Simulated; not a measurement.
**Computed properties of VSe₂**

```
V Se
1.0
     3.35500    0.00000    0.00000
    -1.67750    2.90552    0.00000
     0.00000    0.00000    6.13400
V Se
1 2
Direct
  0.00000 0.00000 0.00000
  0.33333 0.66667 0.25000
  0.66667 0.33333 0.75000
```

Atoms are numbered in the order listed.

The cell is COD entry 1538289, as deposited and not checked against the literature; nothing was relaxed. It differs from other determinations.

Other magnetic orders may lie lower; this is the state that the run reached.

All numbers are computed: DFT, PBE, all-electron LAPW, scalar-relativistic; DFT, PBE, PAW with the program's default frozen-core files, scalar-relativistic; DFT, PBE, all-electron PAW with datasets made for the crystal, scalar-relativistic.

For LAPW: a Γ-centred 14×14×7 k mesh, Fermi–Dirac smearing of 0.05 eV, basis error target 0.5 meV/atom, spin-polarised from start moments V1 1.5 μB. PAW takes a cutoff of 420 eV at this cell. The crystal-made all-electron datasets (AE datasets) take a cutoff of 360 eV at this cell. The runs share mesh, smearing and spin set-up. Values come from LAPW unless marked.

```
Contact hyperfine fields (crystal-made datasets) : V1 -1.1, Se2 2.3 T, core polarisation included, positive along the moment of the spin-up electrons
Volume per atom                                  : 19.93 Å³
```

(1) Predict this quantity. Moment of the cell.

(2) Give the computed value. Pressure at this cell.

(3) Predict this quantity. Stress xx, yy, zz (compression positive).

(4) Predict this quantity. Löwdin charges (with 0.18 e of the cell spilling out of the atomic basis, so their sizes and signs hang on that basis).

(5) Give the computed value. Band gap.

(6) Predict this quantity. Density of states at the Fermi level (0.2 eV bin).

(7) Largest force: what does the calculation give?

(8) Give the computed value. Moments in the spheres.

(9) Give the computed value. Bader charges (from the PAW run).

Answers

(1) 0.62 μB.

(2) 2.78 GPa.

(3) 1.85, 1.85, 4.65 GPa.

(4) V1 0.59, Se2 -0.21 e.

(5) none: bands cross the Fermi level, a metal.

(6) 1.59 states/eV per cell.

(7) 0.350 eV/Å on Se2.

(8) V1 0.64, Se2 -0.04 μB.

(9) V1 +1.27, Se2 -0.64 e.

Cost: 3 timed runs behind this (inputs of 3 atoms) took 74 s to 5.9 min of wall time each, on one thread of Arm Neoverse V1. Launch command: `dft run input.yaml --threads 1 --pin off --max-ram 6144MiB --backend cpu --events-out ev --progress --plain --runs-dir out`. The hosts were shared, and the program was a development build.
